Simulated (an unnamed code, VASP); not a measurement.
# Cross-check of Si53MoC54 (Mo_Si) between VASP and the unnamed code

One calculation is typed for both programs; each brings its own data sets. How far apart do they land? Of the first pair: The structure shown is the start of the unnamed-code relaxation below; VASP solves that cell, so the two are compared at the walk's first step.

Program: the unnamed code. Level of theory: plane waves, with VASP 6.6.1 beside it; r2SCAN. Results are calculated unless marked as measured.

## 1. The structure

The cell holds 108 atoms: 53 Si, 54 C and 1 Mo. Its edges and angles: a = 9.236 Å, b = 9.236 Å, c = 15.108 Å, α = 90.0°, β = 90.0°, γ = 120.0°. It derives from SiC (SiC (P6_3mc)). Nearest the centre at fractional (0.667, 0.667, 0.500): Mo108 at 0.05 Å, C103 at 1.85 Å, C106 at 1.88 Å, C82 at 1.92 Å, C88 at 1.94 Å, Si5 at 3.05 Å, Si47 at 3.05 Å, Si41 at 3.06 Å. The cell carries charge +1.

## 2. The unnamed code: relaxation, r2SCAN

The unnamed code runs on its PAW soft_1 files.

The two programs are compared at the cell with which this relaxation starts, whose forces are those of its first step.

input.yaml

```yaml
crystal:
  lattice:
    - [9.23599493, 0.0, 0.0]
    - [-4.61799746, 7.99860624, 0.0]
    - [0.0, 0.0, 15.1078644]
  atoms:
    - { symbol: Si, position: [0.11111111, 0.22222222, 0.8329854] }
    - { symbol: Si, position: [0.22222222, 0.11111111, 0.3329854] }
    - { symbol: Si, position: [0.22222222, 0.11111111, 0.66650102] }
[... 1 atom line left out ...]
    - { symbol: Si, position: [0.0, 0.0, 0.49972248] }
[... 2 atom lines left out ...]
    - { symbol: C, position: [0.0, 0.0, 0.37436694] }
    - { symbol: C, position: [0.11111111, 0.22222222, 0.70799668] }
[... 7 atom lines left out ...]
    - { symbol: Si, position: [0.0, 0.33333333, 0.49972248] }
[... 8 atom lines left out ...]
    - { symbol: Si, position: [0.22222222, 0.77777778, 0.3329854] }
    - { symbol: Si, position: [0.22222222, 0.77777778, 0.66650102] }
[... 1 atom line left out ...]
    - { symbol: Si, position: [0.0, 0.66666667, 0.49972248] }
[... 2 atom lines left out ...]
    - { symbol: C, position: [0.0, 0.66666667, 0.37436694] }
    - { symbol: C, position: [0.11111111, 0.88888889, 0.70799668] }
[... 1 atom line left out ...]
    - { symbol: C, position: [0.22222222, 0.77777778, 0.54152848] }
[... 2 atom lines left out ...]
    - { symbol: Si, position: [0.55555556, 0.11111111, 0.3329854] }
    - { symbol: Si, position: [0.55555556, 0.11111111, 0.66650102] }
[... 1 atom line left out ...]
    - { symbol: Si, position: [0.33333333, 0.0, 0.49972248] }
[... 2 atom lines left out ...]
    - { symbol: C, position: [0.33333333, 0.0, 0.37436694] }
    - { symbol: C, position: [0.44444444, 0.22222222, 0.70799668] }
[... 1 atom line left out ...]
    - { symbol: C, position: [0.55555556, 0.11111111, 0.54152848] }
[... 2 atom lines left out ...]
    - { symbol: Si, position: [0.55555556, 0.44444444, 0.3329854] }
    - { symbol: Si, position: [0.55555556, 0.44444444, 0.66650102] }
[... 3 atom lines left out ...]
    - { symbol: C, position: [0.33333333, 0.33333333, 0.87436694] }
[... 2 atom lines left out ...]
    - { symbol: C, position: [0.55555556, 0.44444444, 0.20799668] }
[... 5 atom lines left out ...]
    - { symbol: Si, position: [0.44444444, 0.88888889, 0.16650102] }
[... 2 atom lines left out ...]
    - { symbol: C, position: [0.33333333, 0.66666667, 0.87436694] }
    - { symbol: C, position: [0.33333333, 0.66666667, 0.37436694] }
[... 1 atom line left out ...]
    - { symbol: C, position: [0.55555556, 0.77777778, 0.20799668] }
[... 3 atom lines left out ...]
    - { symbol: Si, position: [0.88888889, 0.11111111, 0.3329854] }
[... 1 atom line left out ...]
    - { symbol: Si, position: [0.77777778, 0.22222222, 0.16650102] }
[... 2 atom lines left out ...]
    - { symbol: C, position: [0.66666667, 0.0, 0.87436694] }
    - { symbol: C, position: [0.66666667, 0.0, 0.37436694] }
    - { symbol: C, position: [0.77777778, 0.22222222, 0.70799668] }
    - { symbol: C, position: [0.88888889, 0.11111111, 0.20799668] }
[... 2 atom lines left out ...]
    - { symbol: Si, position: [0.77777778, 0.55555556, 0.8329854] }
    - { symbol: Si, position: [0.88888889, 0.44444444, 0.3329854] }
    - { symbol: Si, position: [0.88888889, 0.44444444, 0.66650102] }
    - { symbol: Si, position: [0.77777778, 0.55555556, 0.16650102] }
[... 2 atom lines left out ...]
    - { symbol: C, position: [0.66666667, 0.33333333, 0.87436694] }
[... 2 atom lines left out ...]
    - { symbol: C, position: [0.88888889, 0.44444444, 0.20799668] }
[... 2 atom lines left out ...]
    - { symbol: Si, position: [0.77777778, 0.88888889, 0.8329854] }
    - { symbol: Si, position: [0.88888889, 0.77777778, 0.3329854] }
[... 1 atom line left out ...]
    - { symbol: Si, position: [0.77777778, 0.88888889, 0.16650102] }
[... 2 atom lines left out ...]
    - { symbol: C, position: [0.66666667, 0.66666667, 0.87436694] }
    - { symbol: C, position: [0.66666667, 0.66666667, 0.37436694] }
    - { symbol: C, position: [0.77777778, 0.88888889, 0.70799668] }
    - { symbol: C, position: [0.88888889, 0.77777778, 0.20799668] }
[... 1 atom line left out ...]
    - { symbol: C, position: [0.77777778, 0.88888889, 0.04152848] }
  host:
    repeats: [3, 3, 1]
    atoms:
      - { symbol: Si, position: [0.33333333, 0.66666667, 0.8329854] }
      - { symbol: Si, position: [0.66666667, 0.33333333, 0.3329854] }
      # ... 10 more atoms of the perfect host
total_charge: 1
basis:
  ecutwfc: 500
  xc_grid: 2
hamiltonian:
  xc: r2scan
  pseudopotentials: { kind: paw, paw: { folder: soft_1 } }
kpoints:
  mp_grid: { grid: [1, 1, 1], shift: [0.25, 0.25, 0.25] }
magnetization:
  spin_polarized: true
  initial_magnetization: 1
  spin_locking: { lock_magnetization: hard }
scf:
  occupations: { method: fixed }
  max_iter: 60
output:
  forces: true
  charged_corrections:
    epsilon: [7.09, 7.09, 7.35]
    static_epsilon: [10.43, 10.43, 10.95]
    defect_position: [0.666667, 0.666667, 0.499722]
relax:
  f_tol: 0.02
  max_steps: 80
  random_displacement: { amplitude: 0.05, seed: 4778 }
checkpoint:
  write: "../qp1_M1.relax.run"
  compress: false
  write_wavefunctions: true
  write_every: 100000
```

The run is started by

```console
dft run input.yaml --threads 4 --pin off --max-ram 15073MiB --backend cpu --events-out ev --progress --plain --runs-dir out
```

Numbers of over 12 decimals in the logs are rounded to 6 here.

What it wrote:

```text
Warning: This run holds its total moment fixed (magnetization.spin_locking.lock_magnetization: hard) and mixes its density by anderson or broyden (scf.mixing.algorithm, typed or taken by auto). Slabs with a fixed moment have converged under broyden above another state at the same moment, at the default mixing steps and at smaller ones, and under scf.lower_state_search: standard, light or off a state that such a mixer [...]
Engine: dft, aarch64-unknown-linux-gnu
Pseudopotentials: kind: paw
Pseudopotential: Si, paw, valence charge 4, recommended cutoff 500 eV (meta_gga), soft_1/Si.paw
Pseudopotential: C, paw, valence charge 4, recommended cutoff 500 eV (meta_gga), soft_1/C.paw
Pseudopotential: Mo, paw, valence charge 14, recommended cutoff 500 eV (meta_gga), soft_1/Mo.paw
Functional definition: r2SCAN
  parameter k0 = 0.174
  parameter k1 = 0.065
  parameter a1 = 4.9479
  exchange = r2scan_x(k0 = k0, k1 = k1, a1 = a1)
  correlation = r2scan_c
Crystal: 108 atoms, lattice volume = 1116.095 Å³
Basis set: ecut = 500 eV, 28399 PW (Γ), exchange–correlation on 144×144×240 points (8 copies of the dense FFT grid, shifted against one another)
Bands: 329, of which v1, the nominal top of the filled ones, is band 221 counted from 1 (220 counted from 0)
Symmetry: 1 space group operations
k-points: 1
Non-local potential: Si, projectors of the file, l = 0: 2, l = 1: 2, l = 2: 1
Non-local potential: C, projectors of the file, l = 0: 2, l = 1: 2, l = 2: 1
Non-local potential: Mo, projectors of the file, l = 0: 3, l = 1: 2, l = 2: 2, l = 3: 1
PAW form: soft (Blöchl's): semilocal exchange-correlation on the pseudo side does not see the compensation charge
PAW frozen core: Si, regenerated for the run's functional (the file was generated under x = pbe(κ = 0.804, μ = 0.219515), c = pbe(β = 0.066725))
PAW frozen core: C, regenerated for the run's functional (the file was generated under x = pbe(κ = 0.804, μ = 0.219515), c = pbe(β = 0.066725))
PAW frozen core: Mo, regenerated for the run's functional (the file was generated under x = pbe(κ = 0.804, μ = 0.219515), c = pbe(β = 0.066725))
PAW one-centre angular grid: Si, 302 points (default); XC on 160 Gauss nodes
PAW one-centre angular grid: C, 302 points (default); XC on 219 of its mesh's 2255 points in the sphere
PAW one-centre angular grid: Mo, 590 points (default); XC on 160 Gauss nodes
Initial density: superposition of atomic densities (chi_scale 0.1, normalization cell)
Starting moments: Σ|m| = 1 μB on 108 of 108 sites
Initial wavefunctions: pseudopotential atomic-orbital guess
Functional: x = r2scan, c = r2scan; τ floored in thin density (d = 2e-4 eV/Å³)
SCF iter   1: F=—  HF=-52544.479927 eV  |F-HF|=—  |Δ(HF+E_count)|=         —  Δρ=7.47e-2 (↑7.40e-2 ↓7.47e-2)  dr2=3.13e2  dr2_τ=7.81e0  dr2_m=9.87e-3  M=1.000 μB ∫|m|=1.001 μB  β_m=1.20  ethr=3.10e-3  ⟨swp⟩=5.0  Hψ=2240  notcnv=0  defer=210
preconditioner: auto → Resta (q_TF=auto, 2.337 Å⁻¹)  ε∞=3.9  [insulator: Δε(μ)=0.026 eV  Ē_g=13.644 eV  n_scr=244 (ndim 8)  ℏωp=23.1 eV  f_vac=0.000  ε∞_Penn≈3.9]
spin=Collinear: Resta preconditioning applied to the charge; magnetization (m = ρ↑ − ρ↓) channel mixes plain (no charge-response kernel on spin).
SCF iter   2: F=—  HF=-52483.280708 eV  |F-HF|=—  |Δ(HF+E_count)|=    6.12e1  Δρ=4.27e-2 (↑4.27e-2 ↓4.25e-2)  dr2=9.60e1  dr2_τ=5.81e-1  dr2_m=1.62e-1  M=1.000 μB ∫|m|=1.126 μB  β_m=1.20  ethr=3.10e-3  ⟨swp⟩=4.0  Hψ=1140  notcnv=0  defer=211  κ⁻¹=1.0e0(r=1)
SCF iter   3: F=—  HF=-52465.728852 eV  |F-HF|=—  |Δ(HF+E_count)|=    1.76e1  Δρ=1.81e-2 (↑1.74e-2 ↓1.81e-2)  dr2=1.13e1  dr2_τ=7.59e-2  dr2_m=8.92e-2  M=1.000 μB ∫|m|=1.335 μB  β_m=1.20  ethr=3.10e-3  ⟨swp⟩=3.0  Hψ=1027  notcnv=0  defer=211  κ⁻¹=9.9e-2(r=2)
SCF iter   4: F=—  HF=-52466.645469 eV  |F-HF|=—  |Δ(HF+E_count)|=   9.17e-1  Δρ=1.06e-2 (↑1.06e-2 ↓1.06e-2)  dr2=2.89e0  dr2_τ=1.68e-2  dr2_m=3.18e-3  M=1.000 μB ∫|m|=1.213 μB  β_m=1.20  ethr=2.57e-3  ⟨swp⟩=3.0  Hψ=1118  notcnv=0  defer=211  κ⁻¹=8.2e-3(r=3)
SCF iter   5: F=—  HF=-52467.076421 eV  |F-HF|=—  |Δ(HF+E_count)|=   4.31e-1  Δρ=4.87e-3 (↑4.87e-3 ↓4.82e-3)  dr2=6.33e-1  dr2_τ=4.73e-3  dr2_m=1.65e-3  M=1.000 μB ∫|m|=1.205 μB  β_m=1.20  ethr=6.56e-4  ⟨swp⟩=2.0  Hψ=461  notcnv=0  defer=213  κ⁻¹=2.0e-3(r=4)
[...]
- { symbol: Si, position: [0.222028, 0.110616, 0.667577] }
    - { symbol: Si, position: [0.110627, 0.222040, 0.166124] }
    - { symbol: Si, position: [0.00157658, 0.00265322, 0.499477] }
    - { symbol: Si, position: [0.000139043, -0.000477423, 0.999754] }
    - { symbol: C, position: [0.000465331, -0.00084193, 0.874586] }
    - { symbol: C, position: [-0.000862775, 0.000662402, 0.374573] }
    - { symbol: C, position: [0.111092, 0.221573, 0.708188] }
    - { symbol: C, position: [0.221522, 0.111136, 0.207906] }
    - { symbol: C, position: [0.222165, 0.110524, 0.542405] }
    - { symbol: C, position: [0.110977, 0.221784, 0.041569] }
    - { symbol: Si, position: [0.111263, 0.554690, 0.833384] }
    - { symbol: Si, position: [0.220831, 0.444523, 0.332288] }
    - { symbol: Si, position: [0.221830, 0.443905, 0.666986] }
    - { symbol: Si, position: [0.110644, 0.555299, 0.166123] }
    - { symbol: Si, position: [-0.00018305, 0.332932, 0.499404] }
    - { symbol: Si, position: [5.5812345399725016e-5, 0.332662, 0.999743] }
    - { symbol: C, position: [0.000346403, 0.332350, 0.874507] }
    - { symbol: C, position: [-0.00111457, 0.333811, 0.374401] }
    - { symbol: C, position: [0.111225, 0.554914, 0.708156] }
    - { symbol: C, position: [0.221575, 0.444399, 0.207979] }
    - { symbol: C, position: [0.222244, 0.444262, 0.541618] }
    - { symbol: C, position: [0.111017, 0.554998, 0.041593] }
    - { symbol: Si, position: [0.111718, 0.888298, 0.834127] }
    - { symbol: Si, position: [0.221012, 0.778487, 0.332062] }
    - { symbol: Si, position: [0.221780, 0.777151, 0.667156] }
    - { symbol: Si, position: [0.111309, 0.889066, 0.165598] }
    - { symbol: Si, position: [0.00159703, 0.664750, 0.498954] }
    - { symbol: Si, position: [0.000231998, 0.665967, 0.999865] }
    - { symbol: C, position: [0.000658963, 0.665714, 0.874774] }
    - { symbol: C, position: [-0.00142561, 0.667226, 0.374105] }
    - { symbol: C, position: [0.112378, 0.888869, 0.709211] }
    - { symbol: C, position: [0.221541, 0.777905, 0.207704] }
    - { symbol: C, position: [0.221339, 0.778214, 0.541913] }
    - { symbol: C, position: [0.111192, 0.888607, 0.041284] }
    - { symbol: Si, position: [0.444371, 0.220962, 0.834146] }
    - { symbol: Si, position: [0.554170, 0.111656, 0.332059] }
    - { symbol: Si, position: [0.555508, 0.110904, 0.667172] }
    - { symbol: Si, position: [0.443598, 0.221357, 0.165585] }
    - { symbol: Si, position: [0.332736, -3.5649641693966095e-5, 0.499401] }
    - { symbol: Si, position: [0.333438, -0.000722833, 0.999765] }
    - { symbol: C, position: [0.333770, -0.00110445, 0.874987] }
    - { symbol: C, position: [0.332207, 0.000467672, 0.374362] }
    - { symbol: C, position: [0.443750, 0.220287, 0.709229] }
    - { symbol: C, position: [0.554738, 0.111115, 0.207699] }
    - { symbol: C, position: [0.554512, 0.111377, 0.541935] }
    - { symbol: C, position: [0.444180, 0.221518, 0.041291] }
    - { symbol: Si, position: [0.444406, 0.554740, 0.833890] }
    - { symbol: Si, position: [0.551918, 0.440881, 0.330777] }
[...]
- { symbol: Si, position: [0.777496, 0.555133, 0.165876] }
    - { symbol: Si, position: [0.667991, 0.331099, 0.498986] }
    - { symbol: Si, position: [0.666770, 0.332485, 0.999859] }
[...]
- { symbol: C, position: [0.889293, 0.443476, 0.541571] }
    - { symbol: C, position: [0.777701, 0.555017, 0.041440] }
    - { symbol: Si, position: [0.777950, 0.888268, 0.833883] }
    - { symbol: Si, position: [0.891773, 0.780742, 0.330773] }
    - { symbol: Si, position: [0.889950, 0.777417, 0.669991] }
    - { symbol: Si, position: [0.777607, 0.889128, 0.165819] }
    - { symbol: Mo, position: [0.664582, 0.668031, 0.498496] }
    - { symbol: Si, position: [0.666728, 0.665998, 0.999840] }
    - { symbol: C, position: [0.667059, 0.665639, 0.874646] }
    - { symbol: C, position: [0.664880, 0.667888, 0.367176] }
    - { symbol: C, position: [0.777738, 0.888340, 0.708453] }
    - { symbol: C, position: [0.889054, 0.778247, 0.206947] }
    - { symbol: C, position: [0.897280, 0.778035, 0.545121] }
    - { symbol: C, position: [0.777713, 0.888511, 0.041407] }
```

Elapsed: 10 min, on 4 threads of Arm Neoverse V1, shared host; peak memory 5.4 GiB.

(Part 1 of 2 ends here.)

[Lines on the potential files, build, host, timing and source positions are cut from VASP's logs without a mark.]

[Logs are printed without paths, hosts, clocks, repeated set-up lines and the standing remarks that a program may print on its own settings, such as how far it seeks lower states.]

[Hosts, paths, dates, database ids (printed as entryN), source tags and the programs' standing remarks are cut or masked in the printed files.]

[VASP runs that did not converge can be left out without a line of their own.]
